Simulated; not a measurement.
# MoW: the effect of target pressure

The system is MoW.

```xyz
2
Lattice="1.5793 -2.2343 0.0000 1.5793 2.2343 0.0000 0.0000 0.0000 4.4866" Properties=species:S:1:pos:R:3 pbc="T T T"
W     1.5793    0.0000    2.2433
Mo    0.0000    0.0000    0.0000
```

The cell comes from a database or a generator and needn't be the stable form of this composition.

Alike in all runs:

- Program: an electronic-structure code
- Task: relaxation of cell and atoms
- Functional: PBE
- Potentials or basis: built-in PAW
- Cutoff: 420 eV (not typed: the program's choice for these potentials)
- k mesh: 10 × 10 × 6
- Occupations: fermi-dirac, width 0.05 eV
- Spin: no spin polarisation

Each run relaxes the cell or the atoms first.

**Question.** One run gave: relaxed volume 15.01 Å³/atom. Which target pressure did it use?
A. 2 GPa
B. 0 GPa
C. 10 GPa
D. 5 GPa
E. 20 GPa

**Answer.** E.

```tsv
target pressure	relaxed volume (Å³/atom)
0 GPa	15.98
2 GPa	15.86
5 GPa	15.70
10 GPa	15.45
20 GPa	15.01
30 GPa	14.62
```

Caveats: the plane-wave basis is chosen anew once the cell has moved, so the energies of steps on either side of that aren't comparable.

Time and hardware: 6 timed runs behind this (PBE cell relaxation; inputs of 2 atoms) took 4.8 to 6.2 s of wall time each (median 5.9 s), on 2 threads of AMD EPYC 9R45 (Zen 5). The hosts were shared, so the times are rough. The program was a development build.
